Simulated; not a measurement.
# Li4Al3Ge3ClO12 — O-17 NMR of the central transition

Cell: a computed structure from the Materials Project (it need not be an observed phase).

```cif
data_Li4Al3Ge3ClO12
_symmetry_space_group_name_H-M 'P-43n'
_symmetry_Int_Tables_number 218
_cell_length_a 8.7180
_cell_length_b 8.7180
_cell_length_c 8.7180
_cell_angle_alpha 90.000
_cell_angle_beta 90.000
_cell_angle_gamma 90.000
loop_
_atom_site_label
_atom_site_type_symbol
_atom_site_symmetry_multiplicity
_atom_site_Wyckoff_symbol
_atom_site_fract_x
_atom_site_fract_y
_atom_site_fract_z
Li Li 8 e 0.8269 0.8269 0.1731
Al Al 6 c 0.0000 0.7500 0.5000
Ge Ge 6 d 0.0000 0.5000 0.2500
Cl Cl 2 a 0.0000 0.0000 0.0000
O O 24 i 0.4019 0.8621 0.8623
```

One atom of each set is listed.

Level of theory: DFT, PBE, plane waves and PAW, scalar-relativistic, 420 eV cutoff, Γ-centred 3×3×3 k-points, Fermi–Dirac smearing 0.02 eV.

O-17 has I = 5/2 and Q = -25.58 mb (Pyykkö 2018); at 21.1 T its Larmor frequency is ν₀ = 121.8 MHz. Only the quadrupole interaction is simulated: positions count from each site's isotropic chemical shift, and J coupling is left out, as are shift anisotropy and dipolar coupling, which fast spinning averages.

Problem. Simulate the second-order pattern (fast magic-angle spinning, Gaussian broadening 0.1 kHz) of site O (1 Ge at 1.77 Å, 1 Al at 1.77 Å, 1 Li at 2.04 Å; also 1 Li at 3.32 Å).

Solution. The calculation gives C_Q = -5.66 MHz and η = 0.54, so ν_Q = 0.850 MHz and the centre of gravity lies at -14.2 ppm (-1.74 kHz).

```
offset (kHz)  height
      -4.331       0
      -4.138       4
      -3.946       8
      -3.753       9
      -3.560       9
      -3.367      16
      -3.174      27
      -2.981      30
      -2.788      33
      -2.595      38
      -2.402      52
      -2.209     100
      -2.016      73
      -1.823      67
      -1.631      69
      -1.438      85
      -1.245      81
      -1.052      60
      -0.859      52
      -0.666      46
      -0.473      42
      -0.280      39
      -0.087      13
       0.106       0
```

At O V_zz points along its one bond to Ge (within 6°).

The run took 85 s of wall time (85 s of CPU time) and 1.2 GiB at its peak, on 1 thread of Arm Neoverse V2 (aarch64; 8 cores open to the job, memory cap 2.5 GiB, no GPU), a shared host with a load of 0.4 a core.
